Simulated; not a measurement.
# CdTe: a frozen normal mode

Aim: for CdTe, freeze in mode 10 at growing amplitude.

The COD entry's cell or inner coordinates are ideal or old and differ from later refinements, so a difference from it is no clean test against experiment.

Program: an electronic-structure code. Level of theory: DFT r2SCAN, scalar-relativistic, plane waves, PAW. These are calculated values, not measurements.

3 further runs of the same task are left out: 3 set aside as unsound or not needed. Runs told in other sessions of the task aren't counted.

## (1) The structure to begin with

Symmetry: F-43m, No. 216, cubic system. Conventional cell: a = 6.556 Å, b = 6.556 Å, c = 6.556 Å, α = 90.00°, β = 90.00°, γ = 90.00°. Around Cd (site symmetry -43m) lie 4 Te at 2.84 Å. Around Te (site symmetry -43m) lie 4 Cd at 2.84 Å.

Structure file:

```cif
data_structure
_symmetry_space_group_name_H-M 'F-43m'
_symmetry_Int_Tables_number 216
_cell_length_a 6.5558
_cell_length_b 6.5558
_cell_length_c 6.5558
_cell_angle_alpha 90.000
_cell_angle_beta 90.000
_cell_angle_gamma 90.000
_cell_volume 281.76
loop_
_atom_site_label
_atom_site_type_symbol
_atom_site_symmetry_multiplicity
_atom_site_Wyckoff_symbol
_atom_site_fract_x
_atom_site_fract_y
_atom_site_fract_z
_atom_site_occupancy
Cd1 Cd 4 a 0.00000 0.00000 0.00000 1
Te1 Te 4 d 0.75000 0.25000 0.25000 1
```

It is built from the cell relaxed beforehand with the same method (35.22 Å³/atom).

## (2) Zero of energy

The cell is repeated 2 times, 4 atoms in all. The reference gives a free energy of -30528.2773 eV, pressure 0.04 GPa, largest force 0.001 eV/Å and gap on the mesh 1.17 eV. It was computed beforehand with the settings of the runs below.

## (3) Setting up a frozen normal mode

Mode 10 of the phonon run on this cell, counted from the lowest, is frozen in: each atom moves by x times its row below, so x is the largest displacement.

```
atom      ux      uy      uz
 Cd1  -0.405  -0.405  -0.809
 Cd2   0.405   0.405   0.809
 Te3   0.408   0.408   0.817
 Te4  -0.408  -0.408  -0.817
```

## (4) At x = -0.200 Å

input.yaml

```yaml
crystal:
  lattice:
    - [0.0, -3.2778966132, -3.2778966132]
    - [-3.2778966132, 0.0, -3.2778966132]
    - [3.2778966132, 3.2778966132, -6.5557932264]
  atoms:
    - { symbol: Cd, position: [-0.0246886693, -0.0246886693, -3.369e-07] }
    - { symbol: Cd, position: [0.5246886693, 0.5246886693, 0.5000003369] }
    - { symbol: Te, position: [0.3999089854, 0.3999089854, 0.87500053] }
    - { symbol: Te, position: [0.8500910146, 0.8500910146, 0.37499947] }
basis:
  ecutwfc: 500
kpoints:
  mp_grid: { grid: [6, 6, 8] }
hamiltonian:
  xc: r2scan
scf:
  occupations: { method: gaussian, width: 0.05 }
output:
  forces: true
  stress: true
  eigenvalues: true
```

Run with:

```
$ dft run input.yaml --threads 2 --pin off --max-ram 5120MiB --backend cpu --events-out ev --progress --plain --runs-dir out
```

Standard output, shortened:

```text
Warning: RAYON_NUM_THREADS=2 ignored (pool sized by the plan → 2); use --threads N
[...]
Pseudopotentials: kind: paw
Pseudopotential: Cd, paw, valence charge 20, recommended cutoff 500 eV (meta_gga), Cd.paw
Pseudopotential: Te, paw, valence charge 16, recommended cutoff 500 eV (meta_gga), Te.paw
Functional definition: r2SCAN
[...]
Crystal: 4 atoms, lattice volume = 140.879 Å³
Basis set: ecut = 500 eV, 3609 PW (Γ), exchange–correlation on 144×144×240 points (64 copies of the dense FFT grid, shifted against one another)
Bands: 44, of which v1, the nominal top of the filled ones, is band 36 counted from 1 (35 counted from 0)
Symmetry: 2 space group operations
Space group: Cm (ITA 8), of the structure as read, at distance tolerance 5.2e-5 Å
k-points: 89 of 288 (time reversal used)
[...]
SCF iter   1: F=—  HF=-30527.518161 eV  |F-HF|=—  |Δ(HF+E_count)|=         —  Δρ=4.35e-3  dr2=1.57e-2  dr2_τ=2.30e-2  ethr=1.77e-3  ⟨swp⟩=8.2  Hψ=17271  notcnv=0  defer=41
[...]
SCF iter   7: F=-30527.534795 eV  HF=-30527.534795 eV  |F-HF|=1.01e-9  |Δ(HF+E_count)|=   2.14e-7  Δρ=3.53e-6  dr2=1.99e-8  dr2_τ=1.18e-9  ethr=1.39e-10  ⟨swp⟩=9.7  Hψ=16140  notcnv=0
[...]
SCF converged after 7 iterations
Free energy (F): -30527.534795 eV
[...]
E sigma→0 (E₀):  -30527.534795 eV
Fermi energy:    7.398210 eV
[...]
--- Forces (eV/Å), atoms counted from 1 ---
  atom   1  Cd    -0.14218999    -0.14218999    -0.97902999
  atom   2  Cd     1.67939792     1.67939792     1.91269853
  atom   3  Te     0.23348618     0.23348618     1.15242148
  atom   4  Te    -1.77070756    -1.77070756    -2.08610553
[...]
--- Stress (GPa, compression-positive) ---
        3.313901       1.612401       1.708117
        1.612401       3.313901       1.708117
        1.708117       1.708117       1.590741
  P = ⅓ Tr σ = 2.7395 GPa (27.395 kbar)
--- Band table (eV; the first three rows and the last of 89) ---
[...]
```

Run time: 36 s. Hardware: 2 threads of Arm Neoverse V2, shared host; peak memory 0.93 GiB.

## (5) Point x = 0.150 Å

input.yaml

```yaml
crystal:
  lattice:
    - [0.0, -3.2778966132, -3.2778966132]
    - [-3.2778966132, 0.0, -3.2778966132]
    - [3.2778966132, 3.2778966132, -6.5557932264]
  atoms:
    - { symbol: Cd, position: [0.018516502, 0.018516502, 2.526e-07] }
    - { symbol: Cd, position: [0.481483498, 0.481483498, 0.4999997474] }
    - { symbol: Te, position: [0.3563182609, 0.3563182609, 0.8749996025] }
    - { symbol: Te, position: [0.8936817391, 0.8936817391, 0.3750003975] }
basis:
  ecutwfc: 500
kpoints:
  mp_grid: { grid: [6, 6, 8] }
hamiltonian:
  xc: r2scan
scf:
  occupations: { method: gaussian, width: 0.05 }
output:
  forces: true
  stress: true
  eigenvalues: true
```

Run with:

```
$ dft run input.yaml --threads 2 --pin off --max-ram 5120MiB --backend cpu --events-out ev --progress --plain --runs-dir out
```

Standard output, shortened:

```text
[...]
SCF converged after 7 iterations
Free energy (F): -30527.875701 eV
[...]
E sigma→0 (E₀):  -30527.875701 eV
Fermi energy:    7.367221 eV
[...]
--- Forces (eV/Å), atoms counted from 1 ---
  atom   1  Cd     1.00438330     1.00438330     1.28222306
  atom   2  Cd    -0.18138312    -0.18138312    -0.78532710
  atom   3  Te    -1.07371024    -1.07371024    -1.41717997
  atom   4  Te     0.25069793     0.25069793     0.92027652
[...]
--- Stress (GPa, compression-positive) ---
        1.842488       0.838914       0.935438
        0.838914       1.842488       0.935438
        0.935438       0.935438       0.909085
  P = ⅓ Tr σ = 1.5314 GPa (15.314 kbar)
--- Band table (eV; the first three rows and the last of 89) ---
[...]
```

It took 36 s on 2 threads of Arm Neoverse V2, shared host; peak memory 0.93 GiB.

## (6) At x = -0.100 Å

input.yaml

```yaml
crystal:
  lattice:
    - [0.0, -3.2778966132, -3.2778966132]
    - [-3.2778966132, 0.0, -3.2778966132]
    - [3.2778966132, 3.2778966132, -6.5557932264]
  atoms:
    - { symbol: Cd, position: [-0.0123443347, -0.0123443347, -1.684e-07] }
    - { symbol: Cd, position: [0.5123443347, 0.5123443347, 0.5000001684] }
    - { symbol: Te, position: [0.3874544927, 0.3874544927, 0.875000265] }
    - { symbol: Te, position: [0.8625455073, 0.8625455073, 0.374999735] }
basis:
  ecutwfc: 500
kpoints:
  mp_grid: { grid: [6, 6, 8] }
hamiltonian:
  xc: r2scan
scf:
  occupations: { method: gaussian, width: 0.05 }
output:
  forces: true
  stress: true
  eigenvalues: true
```

Run with:

```
$ dft run input.yaml --threads 2 --pin off --max-ram 5120MiB --backend cpu --events-out ev --progress --plain --runs-dir out
```

Standard output, shortened:

```text
[...]
SCF converged after 7 iterations
Free energy (F): -30528.103680 eV
[...]
E sigma→0 (E₀):  -30528.103680 eV
Fermi energy:    7.339832 eV
[...]
--- Forces (eV/Å), atoms counted from 1 ---
  atom   1  Cd    -0.17820155    -0.17820155    -0.56080607
  atom   2  Cd     0.53199418     0.53199418     0.77218921
  atom   3  Te     0.22490059     0.22490059     0.65316966
  atom   4  Te    -0.57869869    -0.57869869    -0.86455682
[...]
--- Stress (GPa, compression-positive) ---
        0.829804       0.347755       0.411689
        0.347755       0.829804       0.411689
        0.411689       0.411689       0.425576
  P = ⅓ Tr σ = 0.6951 GPa (6.951 kbar)
--- Band table (eV; the first three rows and the last of 89) ---
[...]
```

It took 36 s on 2 threads of Arm Neoverse V2, shared host; peak memory 0.93 GiB.

## (7) x = 0.050 Å

input.yaml

```yaml
crystal:
  lattice:
    - [0.0, -3.2778966132, -3.2778966132]
    - [-3.2778966132, 0.0, -3.2778966132]
    - [3.2778966132, 3.2778966132, -6.5557932264]
  atoms:
    - { symbol: Cd, position: [0.0061721673, 0.0061721673, 8.42e-08] }
    - { symbol: Cd, position: [0.4938278327, 0.4938278327, 0.4999999158] }
    - { symbol: Te, position: [0.3687727536, 0.3687727536, 0.8749998675] }
    - { symbol: Te, position: [0.8812272464, 0.8812272464, 0.3750001325] }
basis:
  ecutwfc: 500
kpoints:
  mp_grid: { grid: [6, 6, 8] }
hamiltonian:
  xc: r2scan
scf:
  occupations: { method: gaussian, width: 0.05 }
output:
  forces: true
  stress: true
  eigenvalues: true
```

Run with:

```
$ dft run input.yaml --threads 2 --pin off --max-ram 5120MiB --backend cpu --events-out ev --progress --plain --runs-dir out
```

Standard output, shortened:

```text
[...]
SCF converged after 7 iterations
Free energy (F): -30528.234608 eV
[...]
E sigma→0 (E₀):  -30528.234608 eV
Fermi energy:    7.320934 eV
[...]
--- Forces (eV/Å), atoms counted from 1 ---
  atom   1  Cd     0.20993546     0.20993546     0.35193742
  atom   2  Cd    -0.12216974    -0.12216974    -0.30155136
  atom   3  Te    -0.23345055    -0.23345055    -0.39885363
  atom   4  Te     0.14568532     0.14568532     0.34846460
[...]
--- Stress (GPa, compression-positive) ---
        0.236461       0.076857       0.108675
        0.076857       0.236461       0.108675
        0.108675       0.108675       0.136927
  P = ⅓ Tr σ = 0.2033 GPa (2.033 kbar)
--- Band table (eV; the first three rows and the last of 89) ---
[...]
```

Run time: 36 s. Hardware: 2 threads of Arm Neoverse V2, shared host; peak memory 0.93 GiB.

## (8) At x = 0.175 Å

input.yaml

```yaml
crystal:
  lattice:
    - [0.0, -3.2778966132, -3.2778966132]
    - [-3.2778966132, 0.0, -3.2778966132]
    - [3.2778966132, 3.2778966132, -6.5557932264]
  atoms:
    - { symbol: Cd, position: [0.0216025856, 0.0216025856, 2.947e-07] }
    - { symbol: Cd, position: [0.4783974144, 0.4783974144, 0.4999997053] }
    - { symbol: Te, position: [0.3532046378, 0.3532046378, 0.8749995362] }
    - { symbol: Te, position: [0.8967953622, 0.8967953622, 0.3750004638] }
basis:
  ecutwfc: 500
kpoints:
  mp_grid: { grid: [6, 6, 8] }
hamiltonian:
  xc: r2scan
scf:
  occupations: { method: gaussian, width: 0.05 }
output:
  forces: true
  stress: true
  eigenvalues: true
```

Run with:

```
$ dft run input.yaml --threads 2 --pin off --max-ram 5120MiB --backend cpu --events-out ev --progress --plain --runs-dir out
```

Standard output, shortened:

```text
Warning: RAYON_NUM_THREADS=2 ignored (pool sized by the plan → 2); use --threads N
[...]
[... 4 set-up lines as earlier in the session ...]
[...]
Crystal: 4 atoms, lattice volume = 140.879 Å³
Basis set: ecut = 500 eV, 3609 PW (Γ), exchange–correlation on 144×144×240 points (64 copies of the dense FFT grid, shifted against one another)
Bands: 44, of which v1, the nominal top of the filled ones, is band 36 counted from 1 (35 counted from 0)
[... 2 set-up lines as earlier in the session ...]
k-points: 89 of 288 (time reversal used)
[...]
SCF iter   1: F=—  HF=-30527.704985 eV  |F-HF|=—  |Δ(HF+E_count)|=         —  Δρ=4.38e-3  dr2=1.59e-2  dr2_τ=2.25e-2  ethr=1.77e-3  ⟨swp⟩=8.3  Hψ=16945  notcnv=0  defer=42
[...]
SCF iter   7: F=-30527.720674 eV  HF=-30527.720674 eV  |F-HF|=1.11e-9  |Δ(HF+E_count)|=   1.99e-7  Δρ=3.68e-6  dr2=2.10e-8  dr2_τ=1.53e-9  ethr=1.39e-10  ⟨swp⟩=9.6  Hψ=16068  notcnv=0
[...]
SCF converged after 7 iterations
Free energy (F): -30527.720674 eV
[...]
E sigma→0 (E₀):  -30527.720674 eV
Fermi energy:    7.382546 eV
[...]
--- Forces (eV/Å), atoms counted from 1 ---
  atom   1  Cd     1.31257568     1.31257568     1.58011906
  atom   2  Cd    -0.16653958    -0.16653958    -0.88588810
  atom   3  Te    -1.39297310    -1.39297310    -1.73489219
  atom   4  Te     0.24692205     0.24692205     1.04064885
[...]
--- Stress (GPa, compression-positive) ---
        2.517564       1.185366       1.288454
        1.185366       2.517564       1.288454
        1.288454       1.288454       1.224910
  P = ⅓ Tr σ = 2.0867 GPa (20.867 kbar)
--- Band table (eV; the first three rows and the last of 89) ---
[...]
```

Wall time 36 s (2 threads of Arm Neoverse V2, shared host); peak memory 0.93 GiB.

## (9) x = 0.125 Å

input.yaml

```yaml
crystal:
  lattice:
    - [0.0, -3.2778966132, -3.2778966132]
    - [-3.2778966132, 0.0, -3.2778966132]
    - [3.2778966132, 3.2778966132, -6.5557932264]
  atoms:
    - { symbol: Cd, position: [0.0154304183, 0.0154304183, 2.105e-07] }
    - { symbol: Cd, position: [0.4845695817, 0.4845695817, 0.4999997895] }
    - { symbol: Te, position: [0.3594318841, 0.3594318841, 0.8749996687] }
    - { symbol: Te, position: [0.8905681159, 0.8905681159, 0.3750003313] }
basis:
  ecutwfc: 500
kpoints:
  mp_grid: { grid: [6, 6, 8] }
hamiltonian:
  xc: r2scan
scf:
  occupations: { method: gaussian, width: 0.05 }
output:
  forces: true
  stress: true
  eigenvalues: true
```

Run with:

```
$ dft run input.yaml --threads 2 --pin off --max-ram 5120MiB --backend cpu --events-out ev --progress --plain --runs-dir out
```

Standard output, shortened:

```text
Warning: RAYON_NUM_THREADS=2 ignored (pool sized by the plan → 2); use --threads N
[...]
[... 4 set-up lines as earlier in the session ...]
[...]
Crystal: 4 atoms, lattice volume = 140.879 Å³
Basis set: ecut = 500 eV, 3609 PW (Γ), exchange–correlation on 144×144×240 points (64 copies of the dense FFT grid, shifted against one another)
Bands: 44, of which v1, the nominal top of the filled ones, is band 36 counted from 1 (35 counted from 0)
[... 2 set-up lines as earlier in the session ...]
k-points: 89 of 288 (time reversal used)
[...]
SCF iter   1: F=—  HF=-30527.988239 eV  |F-HF|=—  |Δ(HF+E_count)|=         —  Δρ=4.41e-3  dr2=1.64e-2  dr2_τ=2.18e-2  ethr=1.77e-3  ⟨swp⟩=8.2  Hψ=16511  notcnv=0  defer=36
[...]
SCF iter   7: F=-30528.002632 eV  HF=-30528.002632 eV  |F-HF|=2.00e-9  |Δ(HF+E_count)|=   1.92e-7  Δρ=3.21e-6  dr2=1.70e-8  dr2_τ=1.28e-9  ethr=1.39e-10  ⟨swp⟩=9.4  Hψ=16108  notcnv=0
[...]
SCF converged after 7 iterations
Free energy (F): -30528.002632 eV
[...]
E sigma→0 (E₀):  -30528.002632 eV
Fermi energy:    7.352787 eV
[...]
--- Forces (eV/Å), atoms counted from 1 ---
  atom   1  Cd     0.74653404     0.74653404     1.01428269
  atom   2  Cd    -0.18567309    -0.18567309    -0.67710285
  atom   3  Te    -0.80462846    -0.80462846    -1.12838704
  atom   4  Te     0.24375860     0.24375860     0.79120167
[...]
--- Stress (GPa, compression-positive) ---
        1.281737       0.562576       0.644476
        0.562576       1.281737       0.644476
        0.644477       0.644477       0.642788
  P = ⅓ Tr σ = 1.0688 GPa (10.688 kbar)
--- Band table (eV; the first three rows and the last of 89) ---
[...]
```

Run time: 36 s. Hardware: 2 threads of Arm Neoverse V2, shared host; peak memory 0.93 GiB.

## (10) Point x = 0.075 Å

input.yaml

```yaml
crystal:
  lattice:
    - [0.0, -3.2778966132, -3.2778966132]
    - [-3.2778966132, 0.0, -3.2778966132]
    - [3.2778966132, 3.2778966132, -6.5557932264]
  atoms:
    - { symbol: Cd, position: [0.009258251, 0.009258251, 1.263e-07] }
    - { symbol: Cd, position: [0.490741749, 0.490741749, 0.4999998737] }
    - { symbol: Te, position: [0.3656591305, 0.3656591305, 0.8749998012] }
    - { symbol: Te, position: [0.8843408695, 0.8843408695, 0.3750001988] }
basis:
  ecutwfc: 500
kpoints:
  mp_grid: { grid: [6, 6, 8] }
hamiltonian:
  xc: r2scan
scf:
  occupations: { method: gaussian, width: 0.05 }
output:
  forces: true
  stress: true
  eigenvalues: true
```

Run with:

```
$ dft run input.yaml --threads 2 --pin off --max-ram 5120MiB --backend cpu --events-out ev --progress --plain --runs-dir out
```

Standard output, shortened:

```text
Warning: RAYON_NUM_THREADS=2 ignored (pool sized by the plan → 2); use --threads N
[...]
[... 4 set-up lines as earlier in the session ...]
[...]
Crystal: 4 atoms, lattice volume = 140.879 Å³
Basis set: ecut = 500 eV, 3609 PW (Γ), exchange–correlation on 144×144×240 points (64 copies of the dense FFT grid, shifted against one another)
Bands: 44, of which v1, the nominal top of the filled ones, is band 36 counted from 1 (35 counted from 0)
[... 2 set-up lines as earlier in the session ...]
k-points: 89 of 288 (time reversal used)
[...]
SCF iter   1: F=—  HF=-30528.166785 eV  |F-HF|=—  |Δ(HF+E_count)|=         —  Δρ=4.43e-3  dr2=1.67e-2  dr2_τ=2.15e-2  ethr=1.77e-3  ⟨swp⟩=8.1  Hψ=16364  notcnv=0  defer=39
[...]
SCF iter   7: F=-30528.180575 eV  HF=-30528.180575 eV  |F-HF|=2.99e-9  |Δ(HF+E_count)|=   2.07e-7  Δρ=2.89e-6  dr2=1.48e-8  dr2_τ=6.38e-10  ethr=1.39e-10  ⟨swp⟩=9.6  Hψ=16274  notcnv=0
[...]
SCF converged after 7 iterations
Free energy (F): -30528.180575 eV
[...]
E sigma→0 (E₀):  -30528.180575 eV
Fermi energy:    7.328976 eV
[...]
--- Forces (eV/Å), atoms counted from 1 ---
  atom   1  Cd     0.35480596     0.35480596     0.55240905
  atom   2  Cd    -0.15757266    -0.15757266    -0.43586991
  atom   3  Te    -0.38997456    -0.38997456    -0.62232358
  atom   4  Te     0.19273896     0.19273896     0.50578095
[...]
--- Stress (GPa, compression-positive) ---
        0.482430       0.187590       0.233908
        0.187590       0.482430       0.233908
        0.233908       0.233908       0.257060
  P = ⅓ Tr σ = 0.4073 GPa (4.073 kbar)
--- Band table (eV; the first three rows and the last of 89) ---
[...]
```

It took 36 s on 2 threads of Arm Neoverse V2, shared host; peak memory 0.93 GiB.

## (11) The scan collected

The scan, with free energies counted from the undisturbed cell:

| x (Å) | ΔE (meV/cell) | force along the mode (eV/Å) | pressure (GPa) | gap on the mesh (eV) |
| --- | --- | --- | --- | --- |
| -0.200 | 742.5 | 8.095 | 2.7 | 1.14 |
| -0.100 | 173.6 | 3.549 | 0.7 | 1.16 |
| 0.000 | 0.0 | 0.000 | 0.0 | 1.17 |
| 0.050 | 42.7 | -1.717 | 0.2 | 1.16 |
| 0.075 | 96.7 | -2.611 | 0.4 | 1.16 |
| 0.125 | 274.7 | -4.547 | 1.1 | 1.15 |
| 0.150 | 401.6 | -5.623 | 1.5 | 1.15 |
| 0.175 | 556.6 | -6.798 | 2.1 | 1.15 |

Not run, since symmetry makes them alike: 0.200 repeats -0.200, -0.150 repeats 0.150, 0.100 repeats -0.100, -0.050 repeats 0.050. Energy, pressure and gap are the same there.

## (12) Results

```
                                          quantity     value
                   harmonic wavenumber of the mode  139 cm⁻¹
the same from the force at an amplitude of 0.050 Å  140 cm⁻¹
```

What this shows: The force at the smallest amplitude gives 140 cm⁻¹ against 139 cm⁻¹ from the phonon run, so the curve is close to a parabola there. The undisturbed cell stays the lowest of the sampled points. The gap on the mesh stays between 1.14 and 1.17 eV. Spin-orbit coupling is left out, which matters for the bands of Te.
